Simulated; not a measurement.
**TaRu: a vibration from a frozen displacement**

The calculation used DFT r2SCAN, scalar-relativistic, plane waves, PAW. Settings: plane waves to 500 eV, k-mesh 16×16×16 (Γ-centred), Gaussian smearing 0.15 eV. Spin–orbit coupling is left out, which matters for the heavy elements here. No spin polarisation. Energies are free energies at this smearing, counted from the undisturbed cell; pressure is positive in compression.

The starting cell (as given, not relaxed at this level; it stands at -7.6 GPa, and it needn't be the usual structure):

```
Ta Ru
1.0
     3.18700    0.00000    0.00000
     0.00000    3.18700    0.00000
     0.00000    0.00000    3.18700
Ta Ru
1 1
Direct
  0.50000 0.50000 0.50000
  0.00000 0.00000 0.00000
```

Every Ru atom is moved by x along the Cartesian unit vector (0.707, 0.707, 0.000); the cell and all other atoms stay fixed. The cell's volume is 32.37 Å³; the moved atoms weigh 101.070 u together and the others 180.948 u. Some rows repeat others by symmetry and weren't run.

```
  x (Å)  ΔE (meV/cell) total force on the moved atoms along the move (eV/Å) pressure (GPa)
-0.3000         217.53                                                1.7335         -0.9507
-0.2625         158.59                                                1.4141         -2.6016
-0.2250         111.16                                                1.1212         -3.9839
-0.1875          74.01                                                0.8671         -5.1227
-0.1500          45.68                                                0.6488         -6.0353
-0.1125          24.98                                                0.4598         -6.7295
-0.0750          10.90                                                0.2946         -7.2173
-0.0375           2.70                                                0.1444         -7.5079
 0.0000           0.00                                                0.0000         -7.6041
 0.0375           2.70                                               -0.1444         -7.5079
 0.0750          10.90                                               -0.2946         -7.2173
 0.1125          24.98                                               -0.4598         -6.7295
 0.1500          45.68                                               -0.6488         -6.0353
 0.1875          74.01                                               -0.8671         -5.1227
 0.2250         111.16                                               -1.1212         -3.9839
 0.2625         158.59                                               -1.4141         -2.6016
 0.3000         217.53                                               -1.7335         -0.9507
```

Q: What frequency belongs to this motion?

A: The force constant is k = −dF/dx = 3.850 eV/Å², from the parabola through x = -0.0375, 0 and 0.0375. In every cell the moved atoms swing against the rest, so the mass is μ = m₁m₂/(m₁ + m₂) = 64.848 u, and ν̃ = 521.5 cm⁻¹ × √(|k|/μ) = 127 cm⁻¹, at this cell's pressure of -7.6 GPa. To first order in x, and within 1 %, the force on every atom lies along the move and, within each of the two groups, in proportion to the atom's mass, so this is itself a mode at the zone centre of this cell.

Q: How far does the harmonic law reach?

A: At x = -0.300 Å, kx²/2 = 173.27 meV against the computed 217.53 meV (+25.5 %): the well stiffens in this direction at large amplitude.

Q: The pressure changes with x². What does that say about the frequency under compression?

A: With E = k(V)x²/2, k ∝ V^(−2γ) and x scaling with the cell as V^(1/3), P − P0 = −∂E/∂V = (2γ − 2/3) ΔE/V. At x = 0.0750 Å, V(P − P0) = 32.37 × 0.38678 / 160.2 eV = 78.14 meV and ΔE = 10.90 meV, so γ = 1/3 + V(P − P0)/(2ΔE) = 3.92. This is the Grüneisen parameter of the motion under uniform scaling of the cell: shrinking the cell evenly by 1 % in volume raises the frequency by about 3.92 %.

In a metal these slopes depend on the k mesh and the smearing.

The CsCl-type cell resists a rigid shift of the Ru sublattice against Ta: the energy rises at every displacement computed, with no sign of a double well. Inversion symmetry makes the well even in x, and cubic symmetry makes its harmonic part isotropic. With long-range fields screened by the conduction electrons, 127 cm⁻¹ therefore applies to all three zone-centre optical branches, while the stiffening may depend on direction.

The move pushes Ru towards two of its eight Ta neighbours, so the stiffening probably reflects steep short-range repulsion that outweighs the loosening of the opposite contacts. The same repulsion would explain the large positive Grüneisen parameter. As the cell is under tension, relaxing its volume should raise the frequency.

Near-equiatomic TaRu is known to leave the cubic phase on cooling through a tetragonal distortion. The stable optical mode doesn't contradict this, since that instability is mainly one of shear strain, which a fixed cubic cell cannot reveal.

Run times: 9 of the runs behind this (r2SCAN single point; inputs of 2 atoms) took 6.6 to 56 s of wall time each (median 40 s), on one thread of Intel Xeon Platinum 8488C (Sapphire Rapids). Launch command: `dft run input.yaml --threads 1 --pin off --max-ram 2560MiB --backend cpu --events-out ev --progress --plain --runs-dir out`. The hosts were shared with other jobs. The program was a development build.
